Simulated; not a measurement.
Input and command of a plane-wave DFT calculation:

```yaml
crystal:
  lattice:
    - [2.9083, 0.0, 0.0]
    - [0.0, 2.9083, 0.0]
    - [0.0, 0.0, 2.9083]
  atoms:
    - { symbol: Zn, position: [0.5, 0.5, 0.5] }
    - { symbol: Ni, position: [0.0, 0.0, 0.0], spin: 2.0 }
basis:
  ecutwfc: 420
kpoints:
  mp_grid: { grid: [6, 6, 6] }
hamiltonian:
  xc: pbe
scf:
  occupations: { method: gaussian, width: 0.1 }
  lower_state_search: "off"
output:
  forces: true
  stress: true
  eigenvalues: true
  populations: true
magnetization:
  spin_polarized: true
```

```bash
dft run input.yaml --threads 1 --pin off --max-ram 2560MiB --backend cpu --events-out ev --progress --plain --runs-dir out
```

Processor: Intel(R) Xeon(R) Platinum 8488C (Sapphire Rapids), 1 thread, on a host shared with other jobs.

Q: Estimate time, memory and problem size.

A: About 3.1 s on 1 thread of Intel(R) Xeon(R) Platinum 8488C (Sapphire Rapids), on a shared host, peak memory 0.33 GiB. It solves 20 bands at 20 k points (the mesh reduced by the symmetry that the task leaves, which can be less than the crystal's) with about 461 plane waves, in 14 SCF iterations.
